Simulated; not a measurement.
**Strain response of VH2**

These are results of DFT PBEsol, scalar-relativistic, plane waves, PAW, not measurements. (420 eV cutoff, 12×12×8 k-mesh, Gaussian smearing of 0.10 eV, no spin polarisation)

Starting point, cell and atoms relaxed:

```yaml
crystal:
  lattice:
    - [2.08209, 2.08209, 0.00000]
    - [-2.08209, 2.08209, 0.00000]
    - [0.00000, 0.00000, 4.16418]
  atoms:
    - { symbol: V, position: [0.00000, 0.00000, 0.00000] }
    - { symbol: V, position: [0.50000, 0.50000, 0.50000] }
    - { symbol: H, position: [0.00000, 0.50000, 0.75000] }
    - { symbol: H, position: [0.50000, 0.00000, 0.75000] }
    - { symbol: H, position: [0.50000, 0.00000, 0.25000] }
    - { symbol: H, position: [0.00000, 0.50000, 0.25000] }
```

Deformation: shear that moves c along a by the strain times its height over the a-b plane, the cell held and the atoms relaxed, all within the symmetry that the strain leaves. Energies are extrapolated to zero smearing.

| strain (%) | ΔE (meV/atom) | a (Å) | b (Å) | c (Å) |
| --- | --- | --- | --- | --- |
| +0.0 | 0.0 | 2.945 | 2.945 | 4.164 |
| +1.0 | 0.2 | 2.945 | 2.945 | 4.164 |
| +2.0 | 0.7 | 2.945 | 2.945 | 4.165 |
| +3.0 | 1.7 | 2.945 | 2.945 | 4.166 |
| +4.0 | 2.9 | 2.945 | 2.945 | 4.168 |
| +6.0 | 6.7 | 2.945 | 2.945 | 4.172 |

Task: What stiffness (1/V) d²E/dε² at zero strain does a cubic fit over all points give?

Result: A cubic fit gives (1/V) d²E/dε² = 95 GPa at zero strain (the shear constant for this plane and direction).

Cost: 6 runs of about 1.4 core-minutes in all, on Intel Xeon 6975P-C (Granite Rapids) (shared hosts).